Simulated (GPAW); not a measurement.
# SnSe2 (P-3m1) in GPAW: settings compared, part 2 of 2

GPAW 26.7.0. The steps go on from the part before.

**3. Band structure, BP86, spin-orbit coupling, no magnetisation**

Contents of run.py:

```python
import numpy as np
from ase.dft.bandgap import bandgap
from ase.io import read, write
from ase.units import GPa
from gpaw import GPAW, PW, setup_paths
from gpaw.spinorbit import soc_eigenstates

setup_paths.insert(0, '.')

atoms = read('SnSe2.xyz')

calc = GPAW(mode=PW(600),
            xc='GGA_X_B88+GGA_C_P86',
            kpts={'size': (6, 6, 3), 'gamma': True},
            occupations={'name': 'fermi-dirac', 'width': 0.05},
            nbands=24,
            convergence={'density': 1e-05, 'energy': 1e-05},
            maxiter=150,
            txt='gpaw.txt')
atoms.calc = calc
energy = atoms.get_potential_energy()
forces = atoms.get_forces()
stress = atoms.get_stress()
calc.write('gs.gpw')
write('result.traj', atoms)
print(f'Energy: {energy:.6f} eV')
print('Forces (eV/A):')
print(forces.round(4))
print('Stress (GPa):', (stress / GPa).round(3))
print('Fermi level:', round(calc.get_fermi_level(), 4), 'eV')
print(f'Gap: {bandgap(calc)[0]:.4f} eV, direct: {bandgap(calc, direct=True)[0]:.4f} eV')

path = atoms.cell.bandpath('GMKGALHA,LM,KH', npoints=60, eps=1e-4)
bs_calc = calc.fixed_density(kpts=path, symmetry='off', nbands=39,
                             convergence={'bands': 'CBM+6.0', 'eigenstates': 1e-6}, txt='bands.txt')
bs = bs_calc.band_structure()
bs.write('bs.json')
print(f'Gap on the path: {bandgap(bs_calc)[0]:.4f} eV')

soc = soc_eigenstates(bs_calc, theta=0, phi=0)
np.savetxt('soc_bands.dat', soc.eigenvalues(), fmt='%.4f')
mesh = soc_eigenstates('gs.gpw', theta=0, phi=0)
np.savetxt('soc_mesh.dat', mesh.eigenvalues(), fmt='%.4f')
print('Fermi level with spin-orbit coupling:', round(mesh.fermi_level, 4), 'eV')
```

Contents of SnSe2.xyz:

```xyz
3
Lattice="3.8110000000 0.0000000000 0.0000000000 -1.9055000000 3.3004228138 0.0000000000 0.0000000000 0.0000000000 6.1360000000" Properties=species:S:1:pos:R:3 pbc="T T T"
Sn     0.0000000000      0.0000000000      0.0000000000
Se     1.9055000002      1.1001409378      4.6081360000
Se    -0.0000000002      2.2002818760      1.5278640000
```

Potentials or basis: PAW data sets generated in the run's folder for this functional, pw.

On the command line:

```console
$ gpaw-setup -f GGA_X_B88+GGA_C_P86 Se Sn
$ OMP_NUM_THREADS=1 python run.py
```

gpaw.txt:

```text
__  _  _
 | _ |_)|_||  |
 |__||  | ||/\| - 26.7.0

Input parameters:
  mode=PW(ecut=600.0),
  convergence={'density': 1e-05, 'energy': 1e-05},
  kpts=MonkhorstPack(size=(6, 6, 3), gamma=True),
  maxiter=150,
  nbands=24,
  occupations=Occupations(name='fermi-dirac', width=0.05),
  xc=XC(name='GGA_X_B88+GGA_C_P86')

Diagonalizing LCAO Hamiltonian
Converting LCAO to pw mode

             Se

         Se

       Sn

Atoms  # Å, Bohr magnetons
|   | symbol |         x |        y |        z |    initial magnetic moments |
|---|--------|-----------|----------|----------|-----------------------------|
| 0 |     Sn |  0.000000 | 0.000000 | 0.000000 | ( 0.0000,  0.0000,  0.0000) |
| 1 |     Se |  1.905500 | 1.100141 | 4.608136 | ( 0.0000,  0.0000,  0.0000) |
| 2 |     Se | -0.000000 | 2.200282 | 1.527864 | ( 0.0000,  0.0000,  0.0000) |

Unit cell  # Å
| periodic |         x |        y |        z |  lengths |     angles |
|----------|-----------|----------|----------|----------|------------|
|      yes |  3.811000 | 0.000000 | 0.000000 | 3.811000 |  90.000000 |
|      yes | -1.905500 | 3.300423 | 0.000000 | 3.811000 |  90.000000 |
|      yes |  0.000000 | 0.000000 | 6.136000 | 6.136000 | 120.000000 |

Number of symmetries: 12
Symmetry operations  # r_c * U_cc + t_c -> r_c
|    | kind |            matrix            |
|----|------|------------------------------|
|  0 |  σ   |  1, 1, 0,  0,-1, 0,  0, 0, 1 |
|  1 |  S6  |  1, 1, 0, -1, 0, 0,  0, 0,-1 |
|  2 |  E   |  1, 0, 0,  0, 1, 0,  0, 0, 1 |
[... 140 lines left out ...]

SCF iterations
|iter     | |      energy | eigst |  dens |
|---------|-|-------------|-------|-------|
|iter:   1| |  -11.747553 | +0.00 |       |
|iter:   2| |  -11.689891 | -2.21 | -1.21 |
|iter:   3| |  -11.495027 | -1.98 | -1.25 |
|iter:   4| |  -11.490108 | -2.80 | -1.76 |
|iter:   5| |  -11.490472 | -4.18 | -2.35 |
|iter:   6| |  -11.490372 | -4.57 | -2.64 |
|iter:   7| |  -11.490384c| -5.85 | -3.44 |
|iter:   8| |  -11.490392c| -6.71 | -3.95 |
|iter:   9| |  -11.490392c| -7.52c| -4.95 |
|iter:  10| |  -11.490392c| -8.09c| -5.63c|

Converged in 10 steps
Energy contributions relative to reference atoms: (reference = -300283.762496)

Energy contributions:
  Kinetic:          32.578046
  Coulomb:         -29.372792
  Zero:             -0.082642
  External:          0.000000
  Xc:              -14.612977
  Entropy:          -0.000054
  Spinorbit:         0.000000
  ----------------------------
  Free energy:     -11.490419
  Extrapolated:    -11.490392

dipole moment: (-6.367808, -11.029366, -20.505310)  # |e|*Ang

Fermi level: 5.406
Eigenvalues  # (at kpt = [0.000, 0.000, 0.000])
| band index |      eig [eV] | occ [0-2] |
|------------|---------------|-----------|
|          0 |       -16.242 |     2.000 |
|        ... |               |           |
|          5 |        -8.966 |     2.000 |
|          6 |        -7.202 |     2.000 |
|          7 |        -1.028 |     2.000 |
|          8 |         4.329 |     2.000 |
|          9 |         4.329 |     2.000 |
|         10 |         4.652 |     2.000 |
[... 8 lines left out ...]
|         19 |        14.065 |     0.000 |
|         20 |        14.684 |     0.000 |
|        ... |               |           |
|         23 |        15.861 |     0.000 |

Gap: 0.752 eV
Transition (v -> c):
  (s=0, k=0, n=12, [0.00, 0.00, 0.00]) -> (s=0, k=16, n=13, [0.50, 0.50, 0.33])
Direct/indirect transitions are different
Direct gap: 1.040 eV
Transition at: (s=0, k=0, n=12, [0.00, 0.00, 0.00])

Forces  # eV/Ang
|        x |        y |        z |
|----------|----------|----------|
|  0.00000 |  0.00000 |  0.00000 |  # Sn   0
| -0.00000 | -0.00000 | -0.76655 |  # Se   1
|  0.00000 |  0.00000 |  0.76655 |  # Se   2

Stress tensor  # eV/Ang^3
|         x |         y |         z |
|-----------|-----------|-----------|
| -0.034446 |  0.000000 |  0.000000 |
|  0.000000 | -0.034446 | -0.000000 |
|  0.000000 | -0.000000 | -0.041017 |

# Writing to gs.gpw (mode='')
```

Results:

| Item | Value |
| --- | --- |
| Free energy | -11.4904 eV |
| Pressure | 5.9 GPa |
| Largest force | 0.767 eV/Å |
| Band gap on the k mesh | 0.70 eV, indirect (least direct gap 0.98 eV) |
| Band gap along the path | 0.70 eV, indirect (least direct gap 0.98 eV) |

Forces in eV/Å, atoms in the order of the input:
```
Sn   0.000  0.000  0.000
Se   0.000  0.000 -0.767
Se   0.000  0.000  0.767
```

Levels at the corners of the path, in eV from the valence-band top:
```tsv
point	band 22	band 23	band 24	band 25	band 26	band 27	band 28	band 29	band 30	band 31
Γ	-0.60	-0.33	-0.33	-0.02	-0.02	0.96	0.96	2.84	2.84	4.33
M	-2.68	-1.29	-1.29	-0.37	-0.37	1.08	1.08	3.70	3.70	5.40
K	-3.42	-1.62	-1.62	-1.57	-1.57	1.32	1.32	6.42	6.42	6.66
Γ	-0.60	-0.33	-0.33	-0.02	-0.02	0.96	0.96	2.84	2.84	4.33
A	-0.69	-0.46	-0.46	-0.17	-0.17	2.34	2.34	2.80	2.80	4.08
L	-2.01	-1.00	-1.00	-0.70	-0.70	0.78	0.78	4.17	4.18	4.76
H	-3.79	-0.49	-0.49	-0.40	-0.40	2.44	2.44	4.55	4.55	4.77
A	-0.69	-0.46	-0.46	-0.17	-0.17	2.34	2.34	2.80	2.80	4.08
L	-2.01	-1.00	-1.00	-0.70	-0.70	0.78	0.78	4.17	4.18	4.76
M	-2.68	-1.29	-1.29	-0.37	-0.37	1.08	1.08	3.70	3.70	5.40
K	-3.42	-1.62	-1.62	-1.57	-1.57	1.32	1.32	6.42	6.42	6.66
H	-3.79	-0.49	-0.49	-0.40	-0.40	2.44	2.44	4.55	4.55	4.77
```

Caveat: spin-orbit coupling was added after a scalar SCF, so levels and gaps hold it while energy, forces, pressure and moments don't; this program's spin-orbit splittings come out too wide for heavy elements.

**4. Single point, TB-mBJ**

Contents of run.py:

```python
from ase.dft.bandgap import bandgap
from ase.io import write
from ase.spacegroup import crystal
from gpaw import GPAW, PW

# Sn 1a
# Se 2d
atoms = crystal(['Sn', 'Se'],
                basis=[[0.0, 0.0, 0.0],
                       [0.6666666667, 0.3333333333, 0.751]],
                spacegroup=164, setting=1,  # P-3m1
                cellpar=[3.811, 3.811, 6.136, 90.0, 90.0, 120.0],
                primitive_cell=True)

calc = GPAW(mode=PW(600),
            xc='TB09',
            kpts={'size': (6, 6, 3), 'gamma': True},
            occupations={'name': 'fermi-dirac', 'width': 0.05},
            nbands=24,
            convergence={'density': 1e-05, 'energy': 1e-05},
            eigensolver='cg',
            maxiter=150,
            txt='gpaw.txt')
atoms.calc = calc
energy = atoms.get_potential_energy()
calc.write('gs.gpw')
write('result.traj', atoms)
print('Fermi level:', round(calc.get_fermi_level(), 4), 'eV')
print(f'Gap: {bandgap(calc)[0]:.4f} eV, direct: {bandgap(calc, direct=True)[0]:.4f} eV')
```

Potentials or basis: GPAW PAW data sets for LDA (gpaw-data 1.2.1), pw.

On the command line:

```console
$ OMP_NUM_THREADS=1 python run.py
```

It converged, with:

```yaml
Band_gap_on_the_k_mesh: 1.34 eV, indirect (least direct gap 1.83 eV)
```

Levels at points of the mesh, in eV from the valence-band top:
```csv
k point,band 10,band 11,band 12,band 13,band 14,band 15,band 16,band 17
"(0.00, 0.00, 0.00)",-0.71,-0.43,-0.43,0.00,1.83,3.66,5.14,5.14
"(0.50, 0.50, 0.00)",-2.74,-2.61,-1.04,-0.34,1.61,4.47,5.98,5.98
```

Caveat: a model potential gives levels but no total energy; the PAW data sets were made with another functional, which shifts forces and pressure a little; spin-orbit coupling is left out, which moves the levels of the heavy elements; an odd mesh through Γ misses points on the zone boundary, where band edges often lie.

**5. Single point, GLLB-SC (volume scaled by 1.04)**

Contents of run.py:

```python
from ase import Atoms
from ase.dft.bandgap import bandgap
from ase.io import write
from gpaw import GPAW, PW

atoms = Atoms(['Sn', 'Se', 'Se'],
              cell=[[3.861150488, 0.0, 0.0],
                    [-1.930575244, 3.3438544104, 0.0],
                    [0.0, 0.0, 6.2167461018]],
              scaled_positions=[[0.0, 0.0, 0.0],
                                [0.6666666667, 0.3333333333, 0.751],
                                [0.3333333333, 0.6666666667, 0.249]],
              pbc=True)

calc = GPAW(mode=PW(500),
            xc='GLLBSC',
            kpts={'size': (7, 7, 4), 'gamma': True},
            occupations={'name': 'fermi-dirac', 'width': 0.05},
            nbands=24,
            convergence={'density': 1e-05, 'energy': 1e-05},
            maxiter=80,
            txt='gpaw.txt')
atoms.calc = calc
energy = atoms.get_potential_energy()
calc.write('gs.gpw')
write('result.traj', atoms)
print('Fermi level:', round(calc.get_fermi_level(), 4), 'eV')
print(f'Gap: {bandgap(calc)[0]:.4f} eV, direct: {bandgap(calc, direct=True)[0]:.4f} eV')
```

Potentials or basis: the program's PAW data sets (release 1.2.1) made for this functional, pw.

On the command line:

```console
$ OMP_NUM_THREADS=1 python run.py
```

It converged, with:

* Band gap on the k mesh, Kohn-Sham part alone: 1.02 eV, indirect (least direct gap 1.27 eV)

Levels at points of the mesh, in eV from the valence-band top:
| k point | band 9 | band 10 | band 11 | band 12 | band 13 | band 14 | band 15 | band 16 | band 17 | band 18 |
| --- | --- | --- | --- | --- | --- | --- | --- | --- | --- | --- |
| (0.00, 0.00, 0.00) | -0.57 | -0.57 | -0.34 | -0.34 | 0.00 | 1.27 | 3.31 | 4.92 | 4.92 | 8.33 |
| (0.00, 0.00, 0.50) | -1.85 | -0.66 | -0.66 | -0.20 | -0.20 | 2.51 | 3.30 | 4.67 | 4.67 | 8.30 |

Caveat: a model potential gives levels but no total energy; spin-orbit coupling is left out, which moves the levels of the heavy elements; an odd mesh through Γ misses points on the zone boundary, where band edges often lie.

**6. Summary**

```csv
task,level,potentials or basis,spin,cell,k mesh,cutoff (eV),maxiter,band path,band points,spin axis theta (degrees),spin axis phi (degrees),gap on the mesh (eV)
equation of state,vdW-DF-cx,"GPAW PAW data sets (gpaw-data 1.2.1), pw",off,as given,6 × 6 × 3,600,150,-,-,-,-,-
band structure,BP86,"PAW data sets generated in the run's folder for this functional, pw","SOC, no magnetisation",as given,6 × 6 × 3,600,150,"GMKGALHA,LM,KH",60,0,0,0.70
single point,TB-mBJ,"GPAW PAW data sets for LDA (gpaw-data 1.2.1), pw",off,as given,6 × 6 × 3,600,150,-,-,-,-,1.34
single point,GLLB-SC,"the program's PAW data sets (release 1.2.1) made for this functional, pw",off,volume scaled by 1.04,7 × 7 × 4,500,80,-,-,-,-,-
```

Alike in all rows: smearing fermi-dirac 0.05 eV.

Caveats: the PAW data sets were made with another functional, which shifts forces and pressure a little (some runs); a model potential gives levels but no total energy (some runs); spin-orbit coupling is left out, which moves the levels of the heavy elements (some runs); an odd mesh through Γ misses points on the zone boundary, where band edges often lie (some runs); the cell was scaled at fixed shape and fractional positions, which overstates the stiffness of a crystal with free parameters, most of all of layers and chains (some runs); spin-orbit coupling was added after a scalar SCF, so levels and gaps hold it while energy, forces, pressure and moments don't (some runs); this program's spin-orbit splittings come out too wide for heavy elements (some runs).

Absolute energies hang on the potentials; compare differences alone.
